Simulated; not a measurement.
# TaS2 under changes of volume

One of the cells (20.191 Å³/atom); the others are scaled copies at fixed shape and fractional positions:

```
CELL_PARAMETERS angstrom
3.33852 0.00000 0.00000
-1.66926 2.89124 0.00000
0.00000 0.00000 12.55107
ATOMIC_POSITIONS crystal
Ta 0.00000 0.00000 0.75000
Ta 0.00000 0.00000 0.25000
S 0.33333 0.66667 0.37347
S 0.66667 0.33333 0.87347
S 0.66667 0.33333 0.62653
S 0.33333 0.66667 0.12653
```

The cell is a database's computed one.

```yaml
Program: an electronic-structure code
Functional: RPBE
Dispersion: D3(BJ)
Potentials_or_basis: built-in PAW
Cutoff: "420 eV (not typed: the program's choice for these potentials)"
k_mesh: 9 × 9 × 3
Occupations: fermi-dirac, width 0.05 eV
Spin: no spin polarisation
```

```tsv
volume (Å³/atom)	energy over the lowest point (meV/atom)	pressure (GPa)	largest force (eV/Å)
18.980	0.00	-5.2	0.787
19.384	16.71	-8.0	0.402
19.788	?	?	?
20.191	69.28	-12.7	0.286
20.595	103.81	-14.6	0.593
20.999	143.07	-16.4	0.879
21.403	186.53	-18.0	1.145
```

Problem. What does the run at 19.788 Å³/atom give?

Solution. Energy over the lowest point 40.04 meV/atom; pressure -10.4 GPa; largest force 0.045 eV/Å.

Worked out: A Birch-Murnaghan fit of order 3 (a polynomial in V^(-2/3)) to the other rows has no minimum within the range. It gives 40.07 meV/atom at 19.788 Å³/atom, against the run's 40.04, and -dE/dV = -10.5 GPa, against -10.4.

Energies are extrapolated to zero smearing.

Caveats: the PAW data sets come from PBE, with cores solved anew for the run's functional, which leaves a small shift of forces and pressure; forces of over 1 eV/Å show positions far from the minimum, so gaps and moduli don't describe the material at rest (some runs).

Run times: 7 timed runs behind this (RPBE+D3(BJ) single point; inputs of 6 atoms) took 2.4 to 3.4 s of wall time each (median 3.2 s), on 2 threads of Arm Neoverse V2. Launch command: `dft run input.yaml --threads 2 --pin off --max-ram 5120MiB --backend cpu --events-out ev --progress --plain --runs-dir out`. The hosts were shared with other jobs. The program was a development build.
